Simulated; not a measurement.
Input, command and steps of a relaxation.

```yaml
crystal:
  lattice:
    - [-1.6102, 1.6102, 5.5916]
    - [1.6102, -1.6102, 5.5916]
    - [1.6102, 1.6102, -5.5916]
  atoms:
    - { symbol: Zr, position: [0.34, 0.34, 0.0] }
    - { symbol: Zr, position: [0.66, 0.66, 0.0] }
    - { symbol: Cu, position: [0.0, 0.0, 0.0] }
basis:
  ecutwfc: 420
kpoints:
  mp_grid: { grid: [8, 8, 8] }
hamiltonian:
  xc: pbe
scf:
  occupations: { method: gaussian, width: 0.1 }
  lower_state_search: "off"
output:
  forces: true
  stress: true
  eigenvalues: true
relax:
  adjacent_minimum: "off"
  f_tol: 0.04
  max_steps: 70
  cell: { stress_tol: 0.4 }
```

```bash
dft run input.yaml --threads 1 --pin off --max-ram 2560MiB --backend cpu --events-out ev --progress --plain --runs-dir out
```

Level of theory: DFT PBE, scalar-relativistic, plane waves, PAW.

Of 5 frames 4 are shown, positions in Å and forces in eV/Å; the SCF threshold varies from step to step. Steps run on the plane waves of an earlier cell, with a Pulay correction in the pressure. The basis is chosen afresh for the last frame, the zero of the energies, and at times for earlier ones too; energy and pressure step there, also at an unchanged geometry. The mark taken_back stands on steps that the optimiser undid.

```xyz
3
Lattice="-1.6102 1.6102 5.5916 1.6102 -1.6102 5.5916 1.6102 1.6102 -5.5916" Properties=species:S:1:pos:R:3:forces:R:3 pbc="T T T" step=1 free_energy_over_end_meV_per_atom=20.05 pressure_GPa=1.80
Zr    0.0000    0.0000    3.8023    0.0000    0.0000    0.9704
Zr    0.0000    0.0000    7.3809    0.0000    0.0000   -0.9704
Cu    0.0000    0.0000    0.0000    0.0000    0.0000    0.0000
3
Lattice="-1.6320 1.6320 5.7135 1.6320 -1.6320 5.7135 1.6320 1.6320 -5.7135" Properties=species:S:1:pos:R:3:forces:R:3 pbc="T T T" step=2 free_energy_over_end_meV_per_atom=82.67 pressure_GPa=-3.44 taken_back
Zr    0.0000    0.0000    4.0846    0.0000    0.0000   -1.4992
Zr    0.0000    0.0000    7.3423    0.0000    0.0000    1.4992
Cu    0.0000    0.0000    0.0000    0.0000    0.0000    0.0000
3
Lattice="-1.6187 1.6187 5.6230 1.6187 -1.6187 5.6230 1.6187 1.6187 -5.6230" Properties=species:S:1:pos:R:3:forces:R:3 pbc="T T T" step=3 free_energy_over_end_meV_per_atom=1.42 pressure_GPa=-0.79
Zr    0.0000    0.0000    3.9001    0.0000    0.0000   -0.1903
Zr    0.0000    0.0000    7.3460    0.0000    0.0000    0.1903
Cu    0.0000    0.0000    0.0000    0.0000    0.0000    0.0000
3
Lattice="-1.6137 1.6137 5.6236 1.6137 -1.6137 5.6236 1.6137 1.6137 -5.6236" Properties=species:S:1:pos:R:3:forces:R:3 pbc="T T T" step=5 free_energy_over_end_meV_per_atom=0.00 pressure_GPa=-0.10
Zr    0.0000    0.0000    3.8883    0.0000    0.0000   -0.0361
Zr    0.0000    0.0000    7.3590    0.0000    0.0000    0.0361
Cu    0.0000    0.0000    0.0000    0.0000    0.0000    0.0000
```

The k mesh is coarse.

Timing: the PBE cell relaxation behind this (3 atoms in its input) took 67 s (wall time) on one thread (processor not recorded). The program was a development build.
